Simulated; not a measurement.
**EuMg₂Sb₂**

**What was measured.** A cell as deposited of trigonal EuMg2Sb2 (space group P-3m1), temperature not stated, from the Crystallography Open Database (2002), has a, c = 4.695, 7.724 Å and 29.49 Å³/atom.

Computed with an electronic-structure code (plane waves, PAW, 420 eV cutoff): PBE, scalar-relativistic, collinear spin, Γ-centred 8×8×4 mesh, 0.05 eV Gaussian smearing. The datasets are the program's generated set soft_2.

Space group P-3m1 (No. 164). a = 4.726 Å, b = 4.726 Å, c = 7.672 Å, α = 90.00°, β = 90.00°, γ = 120.00°
```
atom  site  symmetry       x       y       z
  Eu    1a      -3m.  0.0000  0.0000  0.0000
  Mg    2d       3m.  0.3333  0.6667  0.6313
  Sb    2d       3m.  0.6667  0.3333  0.7504
```

The chain of runs began from a cell as deposited in COD, expanded in volume.

Magnetic state: ferromagnetic, site spin moments Eu 6.87 μB.

The cell above was scaled in volume, and shape and atoms were relaxed at each volume within its symmetry. Energies are counted from the cell above.

The cell is relaxed to zero pressure at this level.

```csv
V (Å³/atom),ΔE (meV/atom),P from the stress (GPa)
28.042,11.77,2.43
28.487,6.05,1.69
29.080,1.46,0.80
29.674,0.00,-0.01
30.267,1.36,-0.73
30.861,5.27,-1.38
31.751,15.39,-2.25
32.641,29.98,-2.99
```

**Question.** Do the energies and the pressures agree? Compare −ΔE/ΔV between neighbouring points (1 meV/Å³ = 0.1602 GPa) with the mean of their pressures.

**Answer.** 
| interval (Å³/atom) | −ΔE/ΔV (GPa) | mean P (GPa) |
| --- | --- | --- |
| 28.04 to 28.49 | 2.1 | 2.1 |
| 28.49 to 29.08 | 1.2 | 1.2 |
| 29.08 to 29.67 | 0.4 | 0.4 |
| 29.67 to 30.27 | -0.4 | -0.4 |
| 30.27 to 30.86 | -1.1 | -1.1 |
| 30.86 to 31.75 | -1.8 | -1.8 |
| 31.75 to 32.64 | -2.6 | -2.6 |
They differ by 0.01 GPa at most.

**Question.** What do the two routes give for V0, B0 and B0′?

**Answer.** A third-order Birch–Murnaghan fit of the energies: V0 = 29.67 Å³/atom, B0 = 38 GPa, B0′ = 4.1. A polynomial of P in ln V, with B = −dP/d ln V at P = 0: V0 = 29.67 Å³/atom, B0 = 38 GPa, B0′ = 4.2.

B0·V0 = 38.1 GPa × 29.67 Å³ = 7.06 eV/atom sets the scale: near the minimum ΔE ≈ ½ B0 V0 x², with x = V/V0 − 1, and a pressure of 0.4 GPa squeezes the volume by about 1 %. At the ends of the curve: x = −5.5 % predicts 10.7 meV/atom and the run gives 11.8; x = +10.0 % predicts 35.3 meV/atom and the run gives 30.0. Compression costs more and expansion less than the parabola says, since the crystal stiffens as it shrinks; B0′ measures that.

**Comparison.** The computed cell (4.726, 7.672 Å, 29.67 Å³/atom) differs from the database's by +0.6 % in volume, about +0.2 % in length. The axes miss by +0.7 %, −0.7 %, so errors cancel in the volume. PBE usually overestimates volumes by a few per cent. The static lattice also lacks zero-point motion and thermal expansion, roughly 1.1 to 2.7 % in volume at 300 K (room temperature assumed) by Grüneisen's rule, γ·3k_BT/(B0·V0) with γ of 1 to 2.5, so its own overestimate is larger than the figure.

For elements this heavy, spin–orbit coupling would shift levels and gaps; it isn't included here. The run wasn't fully tested for a lower electronic state. Site moments are of spin, integrated over atomic spheres. The run is a metal.

The equation of state describes a soft lattice, with a bulk modulus of 38 GPa from both energies and stresses. This is reasonable for a Zintl phase in which large divalent Eu ions separate polar Mg–Sb layers: long, largely ionic contacts and diffuse Sb 5p states resist compression weakly. The Eu moment of 6.87 μB fits a half-filled 4f shell, hence Eu²⁺, which leaves the Mg–Sb framework formally charge-balanced.

That electron count favours a semiconductor, as which the compound is known, so the metallic result is at odds with experiment. The likely cause is PBE's underestimated gap, perhaps helped by 4f states placed too high and by exchange splitting of the band edges in the ferromagnetic order. The metallicity therefore shouldn't be read as a property of the material. Nor does the calculation bear on the magnetic ground state, known to be antiferromagnetic, with ferromagnetic Eu layers coupled antiparallel, because no competing order was computed.

Cost: 8 of the runs behind this (inputs of 5 atoms) took 37 to 59 s of wall time each (median 40 s), on 4 threads of Arm Neoverse V2. Launch command: `dft run input.yaml --threads 4 --pin off --max-ram 7168MiB --backend cpu --events-out ev --progress --plain --runs-dir out`. The hosts were shared, and the program was a development build.
